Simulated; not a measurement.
# How fast does C move in InP?

The calculation used DFT PBEsol, scalar-relativistic, plane waves, PAW. Settings: 420 eV cutoff, 2×2×2 k-mesh, Gaussian smearing of 0.02 eV, no spin polarisation.

Host crystal, relaxed:

```
In P
1.0
     4.14869    0.00000    0.00000
    -2.07434    3.59287    0.00000
     0.00000    0.00000    6.81099
In P
2 2
Direct
  0.66667 0.33333 0.50022
  0.33333 0.66667 0.00022
  0.66667 0.33333 0.87478
  0.33333 0.66667 0.37478
```

In a supercell of 12 host sites, interstitial C hops to an equivalent place, moving 3.41 Å. Climbing-image nudged elastic band at fixed cell; the order of the saddle wasn't checked, and the small cell leaves errors of about a tenth of an eV.

| image | path (Å) | E − E(0) (eV) |
| --- | --- | --- |
| 0 | 0.00 | 0.000 |
| 1 | 2.74 | 0.695 |
| 2 | 5.48 | 0.155 |
| 3 | 8.22 | 0.947 |
| 4 | 10.78 | 0.092 |
| 5 | 13.34 | 0.294 |
| 6 | 15.90 | 0.000 |

Task: What are the barriers forward and back, and what attempt frequency does the shape suggest?

Result: Forward 0.95 eV, back 0.95 eV, the ends being level. For a sinusoidal profile E_b sin²(πx/l), with the C atom alone moving, ν = (1/l)√(E_b/2m) = 5.7×10¹² s⁻¹, within an order of magnitude of the customary 10¹³ s⁻¹; a true prefactor needs the vibrations at the minimum and at the saddle.

Task: With ν = 10¹³ s⁻¹, give the forward jump rate along this one path, the wait 1/k for that jump, the diffusivity D ≈ l²k and the distance √(Dt) covered in an hour at 300, 600 and 1000 K, taking the host as solid throughout.

Result: k = ν exp(−E_b/k_BT):
| T (K) | k (1/s) | wait (s) | D (cm²/s) | √(Dt) in 1 h (nm) |
| --- | --- | --- | --- | --- |
| 300 | 1.2×10⁻³ | 817 | 1.4×10⁻¹⁸ | 0.72 |
| 600 | 1.1×10⁵ | 9.0×10⁻⁶ | 1.3×10⁻¹⁰ | 6799 |
| 1000 | 1.7×10⁸ | 5.9×10⁻⁹ | 2.0×10⁻⁷ | 2.7×10⁵ |

D = l²k holds for six equivalent jumps in three dimensions (z l²k/6) and is a scale otherwise. Long-range transport needs a connected net of such jumps, and traps slow it. D is that of an interstitial already there. An error of 0.1 eV in the barrier changes k by a factor of 48 at 300 K and 3.2 at 1000 K.

Cost: 1 run of about 17 core-minutes, on AMD EPYC 9R45 (Zen 5) (shared hosts).